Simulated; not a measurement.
# SnS (Pnma): notebook

The runs below take SnS through band structure, single point, equation of state, with PBE, RPBE+D3(BJ).

Program: an electronic-structure code. These are calculated values, not measurements. Logs are shortened: lines on timing, memory, paths and dates and some standing lists are left out, and cuts for length are marked.

**The experiment to reproduce.**

“Linear dichroism of the optical properties of SnS and SnSe van der Waals crystals”, 2024, arxiv:2409.17412 reports, for a bulk crystal of SnS at 300 K: band gap 1.09 eV (indirect).

The results are compared with them further down.

## Step 1: Starting point

It takes space group Pnma (No. 62, orthorhombic). Conventional cell: a = 11.200 Å, b = 3.987 Å, c = 4.334 Å, α = 90.00°, β = 90.00°, γ = 90.00°. Around Sn (site symmetry m) lie 3 S at 2.63 to 2.67 Å. S (site symmetry m) has 3 Sn at 2.63 to 2.67 Å as nearest neighbours.

## Step 2: Band structure, PBE

Input file input.yaml:

```yaml
crystal:
  lattice:
    - [11.2, 0.0, 0.0]
    - [0.0, 3.987, 0.0]
    - [0.0, 0.0, 4.334]
  atoms:
    - { symbol: Sn, position: [0.8806, 0.75, 0.8802] }
    - { symbol: Sn, position: [0.6194, 0.25, 0.3802] }
    - { symbol: Sn, position: [0.3806, 0.75, 0.6198] }
    - { symbol: Sn, position: [0.1194, 0.25, 0.1198] }
    - { symbol: S, position: [0.1492, 0.75, 0.5207] }
    - { symbol: S, position: [0.3508, 0.25, 0.0207] }
    - { symbol: S, position: [0.6492, 0.75, 0.9793] }
    - { symbol: S, position: [0.8508, 0.25, 0.4793] }
hamiltonian:
  xc: pbe
  pseudopotentials: { kind: paw }
kpoints:
  mp_grid: { grid: [3, 7, 6] }
  band_path:
    path:
      - [[0.0, 0.0, 0.0], [0.0, 0.5, 0.0], [0.0, 0.5, 0.5], [0.0, 0.0, 0.5], [0.0, 0.0, 0.0], [0.5, 0.0, 0.0], [0.5, 0.5, 0.0], [0.5, 0.5, 0.5], [0.5, 0.0, 0.5], [0.5, 0.0, 0.0]]
      - [[0.0, 0.0, 0.5], [0.5, 0.0, 0.5]]
      - [[0.5, 0.5, 0.0], [0.0, 0.5, 0.0]]
      - [[0.0, 0.5, 0.5], [0.5, 0.5, 0.5]]
    npoints: 10
scf:
  occupations: { method: fermi_dirac, width: 0.05 }
  n_extra_bands: 20
output:
  forces: true
  stress: true
  eigenvalues: true
  fatbands: true
```

Potentials or basis: built-in PAW.

On the command line:

```sh
dft run input.yaml --threads 2 --pin off --max-ram 5120MiB --backend cpu --events-out ev --progress --plain --runs-dir out
```

Standard output:

```text
Warning: RAYON_NUM_THREADS=2 ignored (pool sized by the plan → 2); use --threads N
scf.n_extra_bands = 20 over 40 filled bands (N_el = 80.0): the run solves 60 bands
Engine: dft, aarch64-unknown-linux-gnu
Pseudopotentials: kind: paw
Pseudopotential: Sn, paw, valence charge 14, recommended cutoff 420 eV (normal), Sn.paw
Pseudopotential: S, paw, valence charge 6, recommended cutoff 420 eV (normal), S.paw
Functional definition: PBE
  parameter kappa = 0.804
  parameter beta = 0.06672455060314922
  exchange = pbe_x(kappa = kappa, mu = beta*pi^2/3)
  correlation = pbe_c(beta = beta)
Crystal: 8 atoms, lattice volume = 193.532 Å³
Basis set: ecut = 420 eV, 3783 PW (Γ), exchange–correlation on 150×54×60 points (8 copies of the dense FFT grid, shifted against one another)
Bands: 60, of which v1, the nominal top of the filled ones, is band 40 counted from 1 (39 counted from 0)
Symmetry: 8 space group operations
Space group: Pnma (ITA 62), of the structure as read, at distance tolerance 5.8e-5 Å
k-points: 32 of 126
Non-local potential: Sn, projectors of the file, l = 0: 2, l = 1: 2, l = 2: 2, l = 3: 2
Non-local potential: S, projectors of the file, l = 0: 2, l = 1: 2, l = 2: 2
PAW form: soft (Blöchl's): semilocal exchange-correlation on the pseudo side does not see the compensation charge
PAW one-centre angular grid: Sn, 590 points (default); XC on 64 Gauss nodes
PAW one-centre angular grid: S, 110 points (default); XC on 64 Gauss nodes
Initial density: superposition of atomic densities (neutral atoms: chi_scale 0, normalization atom), corrected by the library's trained network
Initial wavefunctions: pseudopotential atomic-orbital guess
Functional: x = pbe(κ = 0.804, μ = 0.2195149727645171), c = pbe(β = 0.06672455060314922)
SCF iter   1: F=—  HF=-27708.683775 eV  |F-HF|=—  |Δ(HF+E_count)|=         —  Δρ=1.73e-3  dr2=9.24e-3  ethr=1.77e-3  ⟨swp⟩=6.8  Hψ=8701  notcnv=0  defer=204
preconditioner: auto → Resta (q_TF=auto, 2.355 Å⁻¹)  ε∞=2.6  [insulator: Δε(μ)=0.940 eV  Ē_g=18.724 eV  σ=0.050 eV  W_gap=1.00  n_scr=48 (ndim 8)  ℏωp=23.9 eV  f_vac=0.000  D(μ)=0.00/eV (n_scr^D=0)  ε∞_Penn≈2.6]
SCF iter   2: F=—  HF=-27708.680736 eV  |F-HF|=—  |Δ(HF+E_count)|=   3.04e-3  Δρ=7.77e-4  dr2=1.04e-3  ethr=1.15e-5  ⟨swp⟩=2.2  Hψ=3431  notcnv=0  defer=271
SCF iter   3: F=—  HF=-27708.681068 eV  |F-HF|=—  |Δ(HF+E_count)|=   3.32e-4  Δρ=2.96e-4  dr2=1.47e-4  ethr=1.30e-6  ⟨swp⟩=2.7  Hψ=2736  notcnv=0  defer=271
SCF iter   4: F=—  HF=-27708.681163 eV  |F-HF|=—  |Δ(HF+E_count)|=   9.46e-5  Δρ=8.80e-5  dr2=1.37e-5  ethr=1.84e-7  ⟨swp⟩=2.0  Hψ=2059  notcnv=0  defer=271
SCF iter   5: F=—  HF=-27708.681051 eV  |F-HF|=—  |Δ(HF+E_count)|=   1.12e-4  Δρ=1.18e-5  dr2=2.37e-7  ethr=1.71e-8  ⟨swp⟩=3.0  Hψ=2844  notcnv=0  defer=271
SCF iter   6: F=-27708.681051 eV  HF=-27708.681051 eV  |F-HF|=1.41e-8  |Δ(HF+E_count)|=   1.86e-7  Δρ=3.55e-6  dr2=3.16e-8  ethr=1.25e-10  ⟨swp⟩=13.9  Hψ=10443  notcnv=0
SCF 1 converged in 6 iterations: F = -27708.681051 eV  dr2 = 3.16e-8
NSCF: frozen V_eff on 124 k-points
SCF converged after 6 iterations
Free energy (F): -27708.681051 eV
Harris-Foulkes:  -27708.681051 eV  (|F-HF|=1.41e-8)
Internal energy: -27708.681046 eV  (E = F + TS)
E sigma→0 (E₀):  -27708.681048 eV
Entropy (-TS):   -0.000005 eV (-0.001 meV/atom)
Fermi energy:    8.723331 eV
--- Per-component energies (eV) ---
  E_band       = -404.477770
  E_kinetic    = 1169.238964
  E_local      = -4299.755574  (includes V_loc(G=0)·N_el)
  E_nonlocal   = -16.169169
  E_hartree    = 2451.354007
  E_xc         = -1921.413387
  E_vxc        = -736.152412  (∫ρ·V_xc dr)
  E_paw        = -18936.465240  (= ΣΔE_a)
  E_vpaw       = -1424.348435  (= ΣTr[D̂ρ^β])
  E_aug_tail   = 0.000005  (compensation charges beyond the density's cutoff)
  E_ewald      = -6155.470652
  E_smearing   = -0.000005  (= −TS)
  E_closure    = 0.000000  (closes the sum)
  Σ components = -27708.681051   (vs F -27708.681051, Δ=0.00e0)
--- Forces (eV/Å), atoms counted from 1 ---
  atom   1  Sn     0.10890757     0.00000000     0.06841501
  atom   2  Sn    -0.10890757     0.00000000     0.06841501
  atom   3  Sn     0.10890757     0.00000000    -0.06841501
  atom   4  Sn    -0.10890757     0.00000000    -0.06841501
  atom   5  S     -0.10338026     0.00000000     0.07128946
  atom   6  S      0.10338026     0.00000000     0.07128946
  atom   7  S     -0.10338026     0.00000000    -0.07128946
  atom   8  S      0.10338026     0.00000000    -0.07128946
  max |Σ_I F_I| component: 1.39e-17 eV/Å
--- Stress (GPa, compression-positive) ---
        2.491789       0.000000       0.000000
        0.000000       2.284012       0.000000
        0.000000       0.000000       2.127026
  P = ⅓ Tr σ = 2.3009 GPa (23.009 kbar)
--- Band table (eV; the first three rows and the last of 32) ---
  k-point 0: bands = ["-13.0174", "-12.9998", "-12.9957", "-12.9879", "-12.9838", "-12.9786", "-12.9779", "-12.9727", "-12.9714", "-12.9695", "-12.9677", "-12.9560", "-12.9525", "-12.9477", "-12.9252", "-12.9252", "-12.9131", "-12.9119", "-12.9074", "-12.8952", "-5.5763", "-5.2534", "-4.3146", "-3.8190", "1.0360", "2.1194", "2.7170", "3.5928", "3.6146", "4.6456", "4.7461", "4.8262", "5.1000", "5.1396", "5.8585", "6.1476", "6.3685", "7.0887", "7.4827", "7.7454", "9.2224", "11.2093", "11.2548", "11.3244", "11.6353", "12.0099", "12.4177", "13.2188", "13.3209", "13.5593", "13.9106", "14.5375", "14.6912", "14.8237", "15.1743", "15.5381", "15.5437", "16.5736", "16.8468", "16.8528"]
  k-point 1: bands = ["-13.0152", "-12.9986", "-12.9962", "-12.9877", "-12.9855", "-12.9812", "-12.9784", "-12.9734", "-12.9681", "-12.9667", "-12.9653", "-12.9564", "-12.9514", "-12.9475", "-12.9266", "-12.9230", "-12.9141", "-12.9135", "-12.9065", "-12.8960", "-5.4471", "-5.1336", "-4.3043", "-3.8603", "0.6431", "1.8554", "2.2935", "2.9518", "3.4109", "4.8508", "4.9099", "5.2851", "5.3650", "5.7945", "5.9405", "6.4008", "6.5266", "7.1645", "7.6065", "7.7464", "9.3973", "10.3810", "11.3080", "11.3584", "11.3716", "11.4977", "12.5603", "12.6900", "12.7374", "13.4564", "13.8364", "13.9256", "14.3247", "14.9177", "15.1088", "15.4925", "15.6559", "16.4023", "16.7289", "17.2191"]
  k-point 2: bands = ["-13.0097", "-12.9985", "-12.9956", "-12.9886", "-12.9883", "-12.9861", "-12.9793", "-12.9761", "-12.9641", "-12.9601", "-12.9579", "-12.9568", "-12.9508", "-12.9470", "-12.9260", "-12.9201", "-12.9180", "-12.9156", "-12.9042", "-12.8982", "-5.0978", "-4.8081", "-4.3694", "-4.0346", "0.1627", "1.1034", "1.4996", "2.2354", "3.7002", "5.1034", "5.3473", "5.6683", "6.0491", "6.0910", "6.2068", "6.3813", "6.8606", "7.7224", "7.7451", "8.1737", "9.4691", "10.0902", "10.1470", "10.5239", "10.8290", "11.3204", "11.3207", "11.9619", "12.5553", "12.7384", "13.4723", "14.1958", "14.7646", "15.3907", "15.8085", "16.0381", "16.2327", "16.2688", "16.9295", "17.2388"]
  k-point 31: bands = ["-13.0145", "-13.0145", "-13.0092", "-13.0092", "-12.9770", "-12.9770", "-12.9712", "-12.9712", "-12.9611", "-12.9611", "-12.9566", "-12.9566", "-12.9374", "-12.9374", "-12.9305", "-12.9305", "-12.9072", "-12.9072", "-12.9007", "-12.9007", "-4.1011", "-4.1011", "-4.0276", "-4.0276", "1.2988", "1.2988", "1.6510", "1.6510", "3.3699", "3.3699", "3.7915", "3.7915", "4.3823", "4.3823", "4.8389", "4.8389", "6.3045", "6.3045", "6.8126", "6.8126", "10.7525", "10.7525", "11.2994", "11.2994", "12.6948", "12.6948", "12.8358", "12.8358", "14.5070", "14.5070", "14.6844", "14.6844", "14.9165", "14.9165", "15.8873", "15.8873", "17.7313", "17.7313", "18.4720", "18.4720"]
```

bands.tsv:

```text
[... 151 lines left out ...]
```

Run time: 50 s. Hardware: 2 threads of Arm Neoverse V2, shared host; peak memory 0.87 GiB.

What came out:

```
Free energy             : -27708.6811 eV
Pressure                : 2.3 GPa
Largest force           : 0.129 eV/Å
Band gap on the k mesh  : 0.95 eV, indirect (least direct gap 1.02 eV)
Band gap along the path : 0.80 eV, indirect (least direct gap 0.93 eV)
```

Forces on the atoms (eV/Å):
```
Sn   0.109  0.000  0.068
Sn  -0.109  0.000  0.068
Sn   0.109  0.000 -0.068
Sn  -0.109  0.000 -0.068
S   -0.103  0.000  0.071
S    0.103  0.000  0.071
S   -0.103  0.000 -0.071
S    0.103  0.000 -0.071
```

Levels at the corners of the path, in eV from the valence-band top:
```
point  band 38  band 39  band 40  band 41  band 42  band 43
    Γ    -1.21    -0.82    -0.56     0.92     2.91     2.95
    X    -1.04    -0.95    -0.95     1.25     1.25     1.65
    S    -2.43    -1.49    -1.49     2.79     2.79     2.97
    Y    -0.99    -0.11    -0.11     1.49     1.49     1.97
    Γ    -1.21    -0.82    -0.56     0.92     2.91     2.95
    Z    -2.15    -0.65    -0.65     2.63     2.63     2.69
    U    -1.11    -1.11    -1.11     1.63     1.63     1.63
    R    -1.68    -1.68    -1.68     2.62     2.62     2.62
    T    -0.79    -0.07    -0.07     1.44     1.44     1.92
    Z    -2.15    -0.65    -0.65     2.63     2.63     2.69
    Y    -0.99    -0.11    -0.11     1.49     1.49     1.97
    T    -0.79    -0.07    -0.07     1.44     1.44     1.92
    U    -1.11    -1.11    -1.11     1.63     1.63     1.63
    X    -1.04    -0.95    -0.95     1.25     1.25     1.65
    S    -2.43    -1.49    -1.49     2.79     2.79     2.97
    R    -1.68    -1.68    -1.68     2.62     2.62     2.62
```

Caveat: the k mesh misses the band edges, so the gap on the mesh is wider than the one along the path; spin-orbit coupling is left out, which moves the levels of the heavy elements.

## Step 3: Single point, RPBE+D3(BJ), 22.74 Å³/atom (volume scaled by 0.94)

Input file input.yaml:

```yaml
crystal:
  lattice:
    - [10.9713644176, 0.0, 0.0]
    - [0.0, 3.9056098154, 0.0]
    - [0.0, 0.0, 4.2455261952]
  atoms:
    - { symbol: Sn, position: [0.8806, 0.75, 0.8802] }
    - { symbol: Sn, position: [0.6194, 0.25, 0.3802] }
    - { symbol: Sn, position: [0.3806, 0.75, 0.6198] }
    - { symbol: Sn, position: [0.1194, 0.25, 0.1198] }
    - { symbol: S, position: [0.1492, 0.75, 0.5207] }
    - { symbol: S, position: [0.3508, 0.25, 0.0207] }
    - { symbol: S, position: [0.6492, 0.75, 0.9793] }
    - { symbol: S, position: [0.8508, 0.25, 0.4793] }
hamiltonian:
  xc: rpbe
  pseudopotentials: { kind: paw }
  dispersion: d3bj
kpoints:
  mp_grid: { grid: [3, 7, 6] }
scf:
  occupations: { method: fermi_dirac, width: 0.05 }
output:
  forces: true
  stress: true
  eigenvalues: true
  write_density: true
  write_potential: true
  elf: true
  volumetric_format: npy
```

Potentials or basis: built-in PAW.

On the command line:

```sh
dft run input.yaml --threads 2 --pin off --max-ram 5120MiB --backend cpu --events-out ev --progress --plain --runs-dir out
```

Standard output:

```text
Warning: RAYON_NUM_THREADS=2 ignored (pool sized by the plan → 2); use --threads N
[... 4 set-up lines as earlier in the session ...]
Functional definition: RPBE
[... 2 set-up lines as earlier in the session ...]
  exchange = rpbe_x(kappa = kappa, mu = beta*pi^2/3)
[... 1 set-up line as earlier in the session ...]
Crystal: 8 atoms, lattice volume = 181.920 Å³
Basis set: ecut = 420 eV, 3563 PW (Γ), exchange–correlation on 150×54×60 points (8 copies of the dense FFT grid, shifted against one another)
Bands: 48, of which v1, the nominal top of the filled ones, is band 40 counted from 1 (39 counted from 0)
[... 1 set-up line as earlier in the session ...]
Space group: Pnma (ITA 62), of the structure as read, at distance tolerance 5.7e-5 Å
k-points: 32 of 126
[... 3 set-up lines as earlier in the session ...]
PAW frozen core: Sn, regenerated for the run's functional, and the local potential with it (the file was generated under x = pbe(κ = 0.804, μ = 0.2195149727645171), c = pbe(β = 0.06672455060314922))
PAW frozen core: S, regenerated for the run's functional, and the local potential with it (the file was generated under x = pbe(κ = 0.804, μ = 0.2195149727645171), c = pbe(β = 0.06672455060314922))
[... 4 set-up lines as earlier in the session ...]
[... 17 lines left out ...]
Fermi energy:    9.835983 eV
--- Per-component energies (eV) ---
  E_band       = -335.984786
  E_kinetic    = 1175.639137
  E_local      = -4105.515832  (includes V_loc(G=0)·N_el)
  E_nonlocal   = -19.852865
  E_hartree    = 2388.103831
  E_xc         = -1927.379050
  E_vxc        = -736.976634  (∫ρ·V_xc dr)
  E_paw        = -18983.366188  (= ΣΔE_a)
  E_vpaw       = -1425.485587  (= ΣTr[D̂ρ^β])
  E_aug_tail   = 0.000005  (compensation charges beyond the density's cutoff)
  E_ewald      = -6283.746367
  E_disp       = -12.259044  (pairwise vdW)
  E_core_change = -0.041163  (= ΣΔE_core)
  E_smearing   = -0.000021  (= −TS)
  E_closure    = 0.000000  (closes the sum)
  Σ components = -27768.417557   (vs F -27768.417557, Δ=0.00e0)
--- Forces (eV/Å), atoms counted from 1 ---
  atom   1  Sn     0.56270582     0.00000000     0.49756355
  atom   2  Sn    -0.56270582     0.00000000     0.49756355
  atom   3  Sn     0.56270582    -0.00000000    -0.49756355
  atom   4  Sn    -0.56270582    -0.00000000    -0.49756355
  atom   5  S     -0.34065064     0.00000000     0.44808583
  atom   6  S      0.34065064     0.00000000     0.44808583
  atom   7  S     -0.34065064    -0.00000000    -0.44808583
  atom   8  S      0.34065064    -0.00000000    -0.44808583
  max |Σ_I F_I| component: 5.55e-17 eV/Å
--- Stress (GPa, compression-positive) ---
       -6.080993       0.000000       0.000000
        0.000000      -6.487009      -0.000000
        0.000000      -0.000000      -6.859227
  P = ⅓ Tr σ = -6.4757 GPa (-64.757 kbar)
--- Band table (eV; the first three rows and the last of 32) ---
  k-point 0: bands = ["-12.1078", "-12.0811", "-12.0758", "-12.0635", "-12.0593", "-12.0524", "-12.0523", "-12.0510", "-12.0451", "-12.0446", "-12.0420", "-12.0264", "-12.0244", "-12.0206", "-11.9914", "-11.9906", "-11.9751", "-11.9740", "-11.9690", "-11.9530", "-5.0648", "-4.7074", "-3.6506", "-3.0624", "1.8935", "3.0097", "3.4424", "4.6132", "4.6546", "5.3229", "5.4422", "5.5298", "5.8621", "5.8725", "6.6381", "6.9434", "7.1872", "8.1346", "8.4396", "8.7725", "10.2085", "12.1291", "12.2271", "12.5038", "12.7306", "13.1861", "13.4640", "14.5004"]
  k-point 1: bands = ["-12.1046", "-12.0798", "-12.0767", "-12.0635", "-12.0615", "-12.0561", "-12.0532", "-12.0463", "-12.0462", "-12.0405", "-12.0394", "-12.0269", "-12.0233", "-12.0197", "-11.9930", "-11.9879", "-11.9764", "-11.9762", "-11.9678", "-11.9540", "-4.9220", "-4.5738", "-3.6360", "-3.1110", "1.4160", "2.6890", "3.2360", "3.6872", "4.2367", "5.5684", "5.6176", "6.0183", "6.1437", "6.6854", "6.7267", "7.2227", "7.4294", "8.1074", "8.7133", "8.7755", "10.3957", "11.5127", "12.3368", "12.4706", "12.4718", "12.4937", "13.7834", "13.8071"]
  k-point 2: bands = ["-12.0966", "-12.0802", "-12.0760", "-12.0656", "-12.0655", "-12.0627", "-12.0544", "-12.0501", "-12.0367", "-12.0357", "-12.0287", "-12.0286", "-12.0235", "-12.0174", "-11.9924", "-11.9842", "-11.9820", "-11.9785", "-11.9646", "-11.9568", "-4.5330", "-4.2079", "-3.7057", "-3.3165", "0.8535", "1.8970", "2.2721", "3.0924", "4.3395", "5.8405", "6.0865", "6.4304", "6.8438", "6.9255", "7.0418", "7.2023", "7.7753", "8.7957", "8.8062", "9.3308", "10.6102", "11.1543", "11.2309", "11.5496", "12.0082", "12.4239", "12.4888", "13.0645"]
  k-point 31: bands = ["-12.1029", "-12.1029", "-12.0954", "-12.0954", "-12.0530", "-12.0530", "-12.0453", "-12.0453", "-12.0330", "-12.0330", "-12.0288", "-12.0288", "-12.0036", "-12.0036", "-11.9959", "-11.9959", "-11.9690", "-11.9690", "-11.9605", "-11.9605", "-3.3876", "-3.3876", "-3.3019", "-3.3019", "2.0617", "2.0617", "2.4232", "2.4232", "4.0158", "4.0158", "4.4940", "4.4940", "5.0751", "5.0751", "5.5686", "5.5686", "7.1988", "7.1988", "7.7434", "7.7434", "11.8157", "11.8157", "12.3834", "12.3834", "13.8576", "13.8576", "14.0823", "14.0823"]
```

Run time: 12 s. Hardware: 2 threads of Arm Neoverse V2, shared host; peak memory 0.55 GiB.

What came out:

* Free energy: -27768.4176 eV
* Pressure: -6.5 GPa
* Largest force: 0.751 eV/Å
* Band gap on the k mesh: 0.78 eV, indirect (least direct gap 0.89 eV)

Caveat: odd divisions of the mesh miss points on the zone boundary, where band edges often lie, so the gap on the mesh can be too wide; spin-orbit coupling is left out, which moves the levels of the heavy elements; the PAW data sets come from PBE, with cores solved anew for the run's functional, which leaves a small shift of forces and pressure.

## Step 4: Single point, RPBE+D3(BJ), 23.22 Å³/atom (volume scaled by 0.96)

input.yaml, as its differences from that of step 3:

```diff
@@ -2,5 +2,5 @@
   lattice:
-    - [10.9713644176, 0.0, 0.0]
-    - [0.0, 3.9056098154, 0.0]
-    - [0.0, 0.0, 4.2455261952]
+    - [11.048630093, 0.0, 0.0]
+    - [0.0, 3.9331150161, 0.0]
+    - [0.0, 0.0, 4.2754252521]
   atoms:
@@ -26,5 +26 @@
   eigenvalues: true
-  write_density: true
-  write_potential: true
-  elf: true
-  volumetric_format: npy
```

On the command line:

```sh
dft run input.yaml --threads 2 --pin off --max-ram 5120MiB --backend cpu --events-out ev --progress --plain --runs-dir out
```

Wall time 9.1 s (2 threads of Arm Neoverse V2, shared host); peak memory 0.55 GiB.

It converged, with:

```
Free energy            : -27768.2482 eV
Pressure               : -7.5 GPa
Largest force          : 0.577 eV/Å
Band gap on the k mesh : 0.86 eV, indirect (least direct gap 0.94 eV)
```

Caveat: odd divisions of the mesh miss points on the zone boundary, where band edges often lie, so the gap on the mesh can be too wide; spin-orbit coupling is left out, which moves the levels of the heavy elements; the PAW data sets come from PBE, with cores solved anew for the run's functional, which leaves a small shift of forces and pressure.

## Step 5: Single point, RPBE+D3(BJ), 23.71 Å³/atom (volume scaled by 0.98)

input.yaml, as its differences from that of step 4:

```diff
@@ -2,5 +2,5 @@
   lattice:
-    - [11.048630093, 0.0, 0.0]
-    - [0.0, 3.9331150161, 0.0]
-    - [0.0, 0.0, 4.2754252521]
+    - [11.1248299498, 0.0, 0.0]
+    - [0.0, 3.9602408045, 0.0]
+    - [0.0, 0.0, 4.3049118752]
   atoms:
```

On the command line:

```sh
dft run input.yaml --threads 2 --pin off --max-ram 5120MiB --backend cpu --events-out ev --progress --plain --runs-dir out
```

Run time: 9.2 s. Hardware: 2 threads of Arm Neoverse V2, shared host; peak memory 0.56 GiB.

The run converged. Its results:

```
Free energy            : -27768.0553 eV
Pressure               : -8.4 GPa
Largest force          : 0.413 eV/Å
Band gap on the k mesh : 0.92 eV, indirect (least direct gap 1.00 eV)
```

Caveat: odd divisions of the mesh miss points on the zone boundary, where band edges often lie, so the gap on the mesh can be too wide; spin-orbit coupling is left out, which moves the levels of the heavy elements; the PAW data sets come from PBE, with cores solved anew for the run's functional, which leaves a small shift of forces and pressure.

[end of part 1 of 2]
